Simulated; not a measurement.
A plane-wave run on CaAgAs

input.yaml

```yaml
crystal:
  lattice:
    - [7.237412, 0.0, 0.0]
    - [-3.618706, 6.267786, 0.0]
    - [0.0, 0.0, 4.289804]
  atoms:
    - { symbol: Ag, position: [0.2492, 0.0, 0.0] }
    - { symbol: Ag, position: [0.7508, 0.7508, 0.0] }
    - { symbol: Ag, position: [0.0, 0.2492, 0.0] }
    - { symbol: Ca, position: [0.5854, 0.0, 0.5] }
    - { symbol: Ca, position: [0.4146, 0.4146, 0.5] }
    - { symbol: Ca, position: [0.0, 0.5854, 0.5] }
    - { symbol: As, position: [0.3333, 0.6667, 0.0] }
    - { symbol: As, position: [0.6667, 0.3333, 0.0] }
    - { symbol: As, position: [0.0, 0.0, 0.5] }
  symmetry: { tolerance: 0.0003 }
kpoints:
  mp_grid: { grid: [4, 4, 6], shift: [0, 0, 0] }
  band_path:
    path:
      - [0.0, 0.0, 0.0]
      - [0.5, 1.3e-07, 0.0]
      - [0.33333333, 0.33333347, 0.0]
      - [0.0, 0.0, 0.0]
      - [0.0, 0.0, 0.5]
      - [0.5, 1.3e-07, 0.5]
      - [0.33333333, 0.33333347, 0.5]
      - [0.0, 0.0, 0.5]
      - [0.5, 1.3e-07, 0.5]
      - [0.5, 1.3e-07, 0.0]
      - [0.33333333, 0.33333347, 0.5]
    npoints: 6
magnetization:
  spin_polarized: false
scf:
  occupations: { method: gaussian, width: 0.014 }
  lower_state_search: "off"
  max_iter: 200
hamiltonian:
  pseudopotentials: { kind: paw }
  xc: r2scan
basis:
  ecutwfc: 500
  fft_grid_basis: typed
output:
  forces: true
  stress: true
  eigenvalues: true
  bader: true
  populations: true
  elf: true
  write_potential: true
  volumetric_format: npy
  dos:
    e_range: [-12, 8]
    de: 0.05
    projected: { site_lists: { Ag: [Ag], As: [As], Ca: [Ca] } }
checkpoint:
  read: saved_state
```

The run starts from an earlier solution of this cell. 

Output (shortened):

```
Warning: the atoms were moved onto the symmetric positions of the space group found under crystal.symmetry.tolerance 3.0e-4 (fractional; no operation is sought that the atoms, as they stand in a round, miss by more than twice it, and no atom is moved by as much as it), and the run uses the moved positions.
Pseudopotentials: kind: paw
Pseudopotential: Ag, paw, valence charge 19, recommended cutoff 500 eV (meta_gga), Ag.paw
Pseudopotential: Ca, paw, valence charge 10, recommended cutoff 500 eV (meta_gga), Ca.paw
Pseudopotential: As, paw, valence charge 15, recommended cutoff 500 eV (meta_gga), As.paw
Functional definition: r2SCAN
  exchange = r2scan_x(k0 = k0, k1 = k1, a1 = a1)
  correlation = r2scan_c
Crystal: 9 atoms, lattice volume = 194.596 Å³
Basis set: ecut = 500 eV, 4941 PW (Γ), exchange–correlation on 216×216×128 points (64 copies of the dense FFT grid, shifted against one another)
Bands: 80, of which v1, the nominal top of the filled ones, is band 66 counted from 1 (65 counted from 0)
Symmetry: 12 space group operations
Space group: P-62m (ITA 189), of the structure as read, at distance tolerance 1.7e-3 Å
k-points: 16 of 96 (time reversal used)
Initial density: read from a saved state, or passed on in memory by an earlier SCF of this step, an earlier step, the calling program or the single point that the run made first
Functional: x = r2scan, c = r2scan; τ floored in thin density (d = 2e-4 eV/Å³)
Free energy (F): -42878.7053 eV
Harris-Foulkes:  -42878.7053 eV  (|F-HF|=2.28e-8)
Internal energy: -42878.7053 eV  (E = F + TS)
E sigma→0 (E₀):  -42878.7053 eV
Fermi energy:    11.6359 eV
--- Per-component energies (eV) ---
  E_band       = -2087.1628
  E_kinetic    = 2729.9303
  E_local      = -16018.3225  (includes V_loc(G=0)·N_el)
  E_nonlocal   = -1575.7615
  E_hartree    = 7553.5022
  E_xc         = -1170.4199
  E_vxc        = -1626.9903  (∫ρ·V_xc dr)
  E_paw        = -19903.3982  (= ΣΔE_a)
  E_vpaw       = -808.3958  (= ΣTr[D̂ρ^β])
  E_aug_tail   = 0.0002  (compensation charges beyond the density's cutoff)
  E_vtau       = 105.3727  (kinetic-family band-sum trace: ∫τ·v_τ [+ j·A + Jᵃ·Aᵃ] dr)
  E_ewald      = -14487.6737
  E_core_change = -6.5622  (= ΣΔE_core)
  E_smearing   =  0.0000  (= −TS)
--- Forces (eV/Å), atoms counted from 1 ---
  atom   1  Ag     0.0196     0.0000     0.0000
  atom   2  Ag    -0.0098    -0.0169     0.0000
  atom   3  Ag    -0.0098     0.0169     0.0000
  atom   4  Ca     0.0482     0.0000     0.0000
  atom   5  Ca    -0.0241    -0.0418     0.0000
  atom   6  Ca    -0.0241     0.0418     0.0000
  atom   7  As     0.0000     0.0000     0.0000
  atom   8  As     0.0000     0.0000     0.0000
  atom   9  As     0.0000     0.0000     0.0000
--- Stress (GPa, compression-positive) ---
       -0.8453       0.0000       0.0000
        0.0000      -0.8453       0.0000
        0.0000       0.0000      -0.5680
  P = ⅓ Tr σ = -0.7528 GPa (-7.528 kbar)
--- Löwdin populations: 9 sites ---
  site symbol       q [e]
     0     Ag     18.6052
     1     Ag     18.6052
     2     Ag     18.6052
     3     Ca      8.4475
     4     Ca      8.4475
     5     Ca      8.4475
     6     As     16.5447
     7     As     16.5447
     8     As     16.3802
  spilling = 0.0104 (of n_electrons = 132.0000)
--- Bader charges: 9 sites ---
  site symbol  charge [e]  shift [e]
     0     Ag     -0.1361     0.0001
     1     Ag     -0.1361     0.0001
     2     Ag     -0.1361     0.0001
     3     Ca      1.4175     0.0001
     4     Ca      1.4175     0.0001
     5     Ca      1.4175     0.0001
     6     As     -1.4075     0.0001
     7     As     -1.4075     0.0001
     8     As     -1.0290     0.0000
```

Origin: a database entry at a rescaled volume.

Time and hardware: the run behind this (9 atoms in its input) took 2.9 min (wall time) on one thread (processor not recorded). The program was a development build.
